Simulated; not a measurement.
## Equation of state of Hf

```yaml
crystal:
  lattice:
    - [3.19238, 0.00000, 0.00000]
    - [-1.59619, 2.76469, 0.00000]
    - [0.00000, 0.00000, 5.04504]
  atoms:
    - { symbol: Hf, position: [0.33333, 0.66667, 0.25000] }
    - { symbol: Hf, position: [0.66667, 0.33333, 0.75000] }
```

The cell is the one relaxed in the Materials Project (mp-103), not relaxed further here; entries there can be hypothetical.

Spin–orbit coupling is left out, though it moves levels of the heavy atoms by tenths of an eV or more.

Methods: DFT, r2SCAN, all-electron LAPW, scalar-relativistic; DFT, r2SCAN, PAW with the program's default frozen-core files, scalar-relativistic.

For LAPW: a Γ-centred 12×12×7 k mesh, Fermi–Dirac smearing of 0.05 eV, basis error target 0.5 meV/atom, no spin polarisation. PAW takes a cutoff of 500 eV at this cell (files made with PBE, cores remade for this functional). The runs share mesh, smearing and spin set-up. Plane-wave (PAW) pressures include the program's estimate of the Pulay term.

The cell above is scaled evenly, with fractional coordinates and shape held.

```csv
V/V(cell),V (Å³/atom),"P, LAPW (GPa)","P, PAW (GPa)","free energy over the lowest listed, PAW (meV/atom)"
0.9600,21.373,?,?,?
0.9800,21.818,2.83,2.83,4.6
1.0000,22.264,0.48,0.48,0.0
1.0200,22.709,-1.68,-1.68,1.7
1.0400,23.154,-3.67,-3.67,9.2
```

Fill in the row V/V(cell) = 0.9600.

P, LAPW (GPa) = 5.38, P, PAW (GPa) = 5.38, free energy over the lowest listed, PAW (meV/atom) = 15.9.

What do Birch–Murnaghan fits to the pressures give?

LAPW: V0 = 22.36 Å³/atom, B0 = 111 GPa, B0′ = 3.1; PAW: V0 = 22.36 Å³/atom, B0 = 111 GPa, B0′ = 3.1.

PAW's V0 lies 0.00 % from the all-electron value and its B0 0.1 %. With shape and internal coordinates held, B0 is an upper bound to the relaxed modulus.

Run times: 10 timed runs behind this (inputs of 2 atoms) took 16 to 62 s of wall time each (median 40 s), on one thread of Arm Neoverse V1. Launch command: `dft run input.yaml --threads 1 --pin off --max-ram 2048MiB --backend cpu --events-out ev --progress --plain --runs-dir out`. The hosts were shared, and the program was a development build.
